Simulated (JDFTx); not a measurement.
Set up this calculation in JDFTx 1.7.0 (patched build), as the native input.

- Task: band structure
- Functional: LDA
- Potentials or basis: PseudoDojo-SR-LDA-0.4.1-standard with smoothed tails
- Cutoff: 952 eV
- Density cutoff: 7619 eV
- k mesh: 7 × 7 × 4
- Occupations: fermi-dirac, width 0.05 eV
- Spin: no spin polarisation
- Band ratio of the Davidson solver: 1.3
- Local potential set to -Z/r beyond: 6 bohr
- Bands: 21
- Density cutoff over wavefunction cutoff: 8
- Max SCF steps: 30
- SCF threshold on the energy: 1e-06 Ha
- Solver of the electrons: minimize
- Further solve for the empty bands: no
- Start: density of an earlier self-consistent run, held fixed
- Path: G-M-K-G-A-L-H-A-L-M-K-H

The system is PbI2.

```
Pb I
1.0
     4.55500    0.00000    0.00000
    -2.27750    3.94475    0.00000
     0.00000    0.00000    6.97700
Pb I
1 2
Direct
  0.00000 0.00000 0.00000
  0.66667 0.33333 0.73500
  0.33333 0.66667 0.26500
```

The input as run:

bands.in

```
lattice Hexagonal 8.6077024977 13.1846191715
coords-type Lattice
ion Pb     0.0000000000     0.0000000000     0.0000000000 1
ion I      0.6666666667     0.3333333333     0.7350000000 1
ion I      0.3333333333     0.6666666667     0.2650000000 1

ion-species pseudo/Pb.upf
ion-species pseudo/I.upf
elec-cutoff 35 280
elec-ex-corr lda-PW
elec-smearing Fermi 0.0018374661
elec-n-bands 21
electronic-minimize nIterations 30 energyDiffThreshold 1e-06
davidson-band-ratio 1.3
forces-output-coords Cartesian
include path.kpoints
symmetries none
fix-electron-density run.$VAR

dump-name bands.$VAR
dump End Ecomponents EigStats BandEigs Kpoints Forces
```

path.kpoints

```
kpoint +0.0000000000 +0.0000000000 +0.0000000000 0.020000000000
kpoint +0.0833333333 +0.0000000000 +0.0000000000 0.020000000000
kpoint +0.1666666667 +0.0000000000 +0.0000000000 0.020000000000
kpoint +0.2500000000 +0.0000000000 +0.0000000000 0.020000000000
kpoint +0.3333333333 +0.0000000000 +0.0000000000 0.020000000000
kpoint +0.4166666667 +0.0000000000 +0.0000000000 0.020000000000
kpoint +0.5000000000 +0.0000000000 +0.0000000000 0.020000000000
kpoint +0.4444444444 +0.1111111111 +0.0000000000 0.020000000000
kpoint +0.3888888889 +0.2222222222 +0.0000000000 0.020000000000
kpoint +0.3333333333 +0.3333333333 +0.0000000000 0.020000000000
kpoint +0.2857142857 +0.2857142857 +0.0000000000 0.020000000000
kpoint +0.2380952381 +0.2380952381 +0.0000000000 0.020000000000
kpoint +0.1904761905 +0.1904761905 +0.0000000000 0.020000000000
kpoint +0.1428571429 +0.1428571429 +0.0000000000 0.020000000000
kpoint +0.0952380952 +0.0952380952 +0.0000000000 0.020000000000
kpoint +0.0476190476 +0.0476190476 +0.0000000000 0.020000000000
kpoint +0.0000000000 +0.0000000000 +0.0000000000 0.020000000000
kpoint +0.0000000000 +0.0000000000 +0.1666666667 0.020000000000
kpoint +0.0000000000 +0.0000000000 +0.3333333333 0.020000000000
kpoint +0.0000000000 +0.0000000000 +0.5000000000 0.020000000000
kpoint +0.0714285714 +0.0000000000 +0.5000000000 0.020000000000
kpoint +0.1428571429 +0.0000000000 +0.5000000000 0.020000000000
kpoint +0.2142857143 +0.0000000000 +0.5000000000 0.020000000000
kpoint +0.2857142857 +0.0000000000 +0.5000000000 0.020000000000
kpoint +0.3571428571 +0.0000000000 +0.5000000000 0.020000000000
kpoint +0.4285714286 +0.0000000000 +0.5000000000 0.020000000000
kpoint +0.5000000000 +0.0000000000 +0.5000000000 0.020000000000
kpoint +0.4583333333 +0.0833333333 +0.5000000000 0.020000000000
kpoint +0.4166666667 +0.1666666667 +0.5000000000 0.020000000000
kpoint +0.3750000000 +0.2500000000 +0.5000000000 0.020000000000
kpoint +0.3333333333 +0.3333333333 +0.5000000000 0.020000000000
kpoint +0.2962962963 +0.2962962963 +0.5000000000 0.020000000000
kpoint +0.2592592593 +0.2592592593 +0.5000000000 0.020000000000
kpoint +0.2222222222 +0.2222222222 +0.5000000000 0.020000000000
kpoint +0.1851851852 +0.1851851852 +0.5000000000 0.020000000000
kpoint +0.1481481481 +0.1481481481 +0.5000000000 0.020000000000
kpoint +0.1111111111 +0.1111111111 +0.5000000000 0.020000000000
kpoint +0.0740740741 +0.0740740741 +0.5000000000 0.020000000000
kpoint +0.0370370370 +0.0370370370 +0.5000000000 0.020000000000
kpoint +0.0000000000 +0.0000000000 +0.5000000000 0.020000000000
kpoint +0.5000000000 +0.0000000000 +0.5000000000 0.020000000000
kpoint +0.5000000000 +0.0000000000 +0.3750000000 0.020000000000
kpoint +0.5000000000 +0.0000000000 +0.2500000000 0.020000000000
kpoint +0.5000000000 +0.0000000000 +0.1250000000 0.020000000000
kpoint +0.5000000000 +0.0000000000 +0.0000000000 0.020000000000
kpoint +0.3333333333 +0.3333333333 +0.0000000000 0.020000000000
kpoint +0.3333333333 +0.3333333333 +0.1250000000 0.020000000000
kpoint +0.3333333333 +0.3333333333 +0.2500000000 0.020000000000
kpoint +0.3333333333 +0.3333333333 +0.3750000000 0.020000000000
kpoint +0.3333333333 +0.3333333333 +0.5000000000 0.020000000000
```

Potentials or basis: PseudoDojo-SR-LDA-0.4.1-standard with smoothed tails.

Command:

```sh
$ jdftx -c 1 -i bands.in -o bands.out
```

It gave:

* Band gap along the path: 2.04 eV, direct

Caveat: spin-orbit coupling is left out, which moves the levels of the heavy elements.

Wall time 110 s on 1 thread of Arm Neoverse V1, with other jobs on the host, peak memory 0.23 GiB.
